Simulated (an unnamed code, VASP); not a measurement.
## Two plane-wave programs on K

```
K
1.0
     4.39740    0.03359   -0.00864
     0.03213    4.41864    0.01382
    -2.16978   -2.17840    8.00953
K
2
Direct
  0.40546 0.63365 0.75540
  0.59854 0.35869 0.23212
```

Change from the starting cell: all atoms moved at random (sigma 0.1 Å), cell strained at random (1 %).

Alike in both runs: task single point; functional PBEsol; k mesh 8 × 8 × 4; occupations gaussian, width 0.1 eV; no spin polarisation.

|  | VASP | unnamed code |
| --- | --- | --- |
| version | VASP 6.6.1 | unnamed code |
| potentials or method | VASP PAW PBE potentials, release 64 (K_sv) | scalar-relativistic, plane waves, PAW |
| plane-wave cutoff (eV) | 520 | 420 |
| valence electrons in the cell | 18 | 18 |

The unnamed code gave:

```
gap on the k mesh at the Fermi level (eV)       : none
pressure (GPa)                                  : -0.1
largest component of the traceless stress (GPa) : 0.09
rms of the force components (eV/Å)              : 0.040
```

**Question.** Estimate VASP's values.

**Answer.** gap on the k mesh at the Fermi level (eV): none; pressure (GPa): -0.1; largest component of the traceless stress (GPa): 0.09; rms of the force components (eV/Å): 0.038.

Atom by atom the forces differ by 0.001 eV/Å (rms over components). A gap of «none» marks a metal or a gap that the smearing closes. The functional is the same, so the differences come from potentials, cutoffs and numerics.

Caveats: the PAW data sets were made with another functional, which shifts forces and pressure a little (VASP).
